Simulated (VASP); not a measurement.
Here is a VASP 6.6.1 calculation.

The input INCAR:

```
SYSTEM = Al7BH24
PREC = Accurate ; ENCUT = 520
EDIFF = 1E-8 ; ISMEAR = -1
SIGMA = 0.01 ; LREAL = Auto
LASPH = .TRUE. ; NELM = 80
ALGO = Fast ; ISIF = 2
LWAVE = .FALSE. ; LCHARG = .FALSE.
GGA = PE ; LEFG = .TRUE.
NBANDS = 46
```

Contents of KPOINTS:

```
regular mesh
0
G
  3 3 3
  0 0 0
```

The input POSCAR:

```
Al7BH24
1.0
   -4.4308991506     -2.5581808173      3.9248000000
    4.4308991506     -2.5581808173      3.9248000000
    0.0000000000      5.1163616347      3.9248000000
B Al H
1 7 24
Direct
    0.0000000000      0.0000000000      0.0000000000
    0.5000000000      0.5000000000      0.0000000000
    0.5000000000      0.0000000000      0.5000000000
    0.0000000000      0.5000000000      0.5000000000
    0.5000000000      0.5000000000      0.5000000000
    0.0000000000      0.0000000000      0.5000000000
    0.0000000000      0.5000000000      0.0000000000
    0.5000000000      0.0000000000      0.0000000000
    0.4360000000      0.5640000000      0.7500000000
    0.9360000000      0.0640000000      0.7500000000
    0.9360000000      0.5640000000      0.2500000000
    0.4360000000      0.0640000000      0.2500000000
    0.7500000000      0.4360000000      0.5640000000
    0.2500000000      0.9360000000      0.5640000000
    0.2500000000      0.4360000000      0.0640000000
    0.7500000000      0.9360000000      0.0640000000
    0.5640000000      0.7500000000      0.4360000000
    0.0640000000      0.2500000000      0.4360000000
    0.0640000000      0.7500000000      0.9360000000
    0.5640000000      0.2500000000      0.9360000000
    0.5640000000      0.4360000000      0.2500000000
    0.0640000000      0.9360000000      0.2500000000
    0.0640000000      0.4360000000      0.7500000000
    0.5640000000      0.9360000000      0.7500000000
    0.2500000000      0.5640000000      0.4360000000
    0.7500000000      0.0640000000      0.4360000000
    0.7500000000      0.5640000000      0.9360000000
    0.2500000000      0.0640000000      0.9360000000
    0.4360000000      0.2500000000      0.5640000000
    0.9360000000      0.7500000000      0.5640000000
    0.9360000000      0.2500000000      0.0640000000
    0.4360000000      0.7500000000      0.0640000000
```

Potentials or basis: VASP PAW PBE potentials, release 64 (B, Al, H).

Run with:

```console
$ cat potpaw_PBE.64/B/POTCAR potpaw_PBE.64/Al/POTCAR potpaw_PBE.64/H/POTCAR > POTCAR
$ mpirun -np 1 vasp_std > vasp.out
```

Problem. What does it give for the pressure?

Solution. -1.8 GPa.

Problem. What does it give for the largest force?

Solution. 1.929 eV/Å.

Problem. Predict the band gap on the k mesh.

Solution. 1.13 eV, indirect (least direct gap 1.13 eV).

Electric field gradients, principal values (V/Å²):
```tsv
atom	Vxx	Vyy	Vzz
1 B	0.083	0.083	-0.167
2 Al	-0.024	-0.159	0.183
3 Al	-0.024	-0.159	0.183
4 Al	-0.024	-0.159	0.183
5 Al	-0.098	-0.098	0.195
6 Al	0.904	1.309	-2.213
7 Al	0.904	1.309	-2.213
8 Al	0.904	1.309	-2.213
9 H	-5.614	-7.584	13.199
10 H	-4.031	-4.782	8.814
11 H	-5.589	-7.628	13.217
12 H	-5.611	-7.583	13.194
13 H	-5.614	-7.584	13.199
14 H	-5.589	-7.628	13.217
15 H	-5.611	-7.583	13.194
16 H	-4.031	-4.782	8.814
17 H	-5.614	-7.584	13.199
18 H	-5.611	-7.583	13.194
19 H	-4.031	-4.782	8.814
20 H	-5.589	-7.628	13.217
21 H	-5.614	-7.584	13.199
22 H	-4.031	-4.782	8.814
23 H	-5.589	-7.628	13.217
24 H	-5.611	-7.583	13.194
25 H	-5.614	-7.584	13.199
26 H	-5.589	-7.628	13.217
27 H	-5.611	-7.583	13.194
28 H	-4.031	-4.782	8.814
29 H	-5.614	-7.584	13.199
30 H	-5.611	-7.583	13.194
31 H	-4.031	-4.782	8.814
32 H	-5.589	-7.628	13.217
```

A hybrid or GW would open this gap; PBE tends to underestimate it.

The VASP run behind this (32 atoms in its input) took 53 s of wall time on one MPI rank of Intel Xeon 6975P-C (Granite Rapids). The host was shared with other jobs.
